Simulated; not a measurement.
**CuPd (Skaergaardite): the effect of functional**

CuPd (Skaergaardite):

```
Pd Cu
1.0
     2.92700    0.00000    0.00000
     0.00000    2.92700    0.00000
     0.00000    0.00000    2.92700
Pd Cu
1 1
Direct
  0.50000 0.50000 0.50000
  0.00000 0.00000 0.00000
```

The cell isn't the ideal one: volume scaled by 0.94.

Alike in all runs:

```yaml
Program: an electronic-structure code
Task: single point
Potentials_or_basis: built-in PAW
k_mesh: 9 × 9 × 9
Occupations: fermi-dirac, width 0.05 eV
Spin: no spin polarisation
```

Task: One run gave: pressure 10.7 GPa. Which functional did it use?
A. LDA
B. r2SCAN
C. PBEsol

Result: B.

| functional | cutoff | pressure (GPa) |
| --- | --- | --- |
| LDA | 420 eV (not typed: the program's choice for these potentials) | 0.6 |
| PBEsol | 420 eV (not typed: the program's choice for these potentials) | 7.2 |
| r2SCAN | 500 eV (not typed: the program's choice for these potentials) | 10.7 |

Caveats: the PAW data sets come from PBE, with cores solved anew for the run's functional, which leaves a small shift of forces and pressure.

Wall-clock times with 2 atoms in the input: LDA single point, 3.8 s; PBEsol single point, 4.9 s; r2SCAN single point, 7.8 s. They ran on 2 threads of Intel Xeon at 2.5 GHz (Skylake/Cascade Lake). Each time covers all that its run computed. The hosts were shared, and the program was a development build.
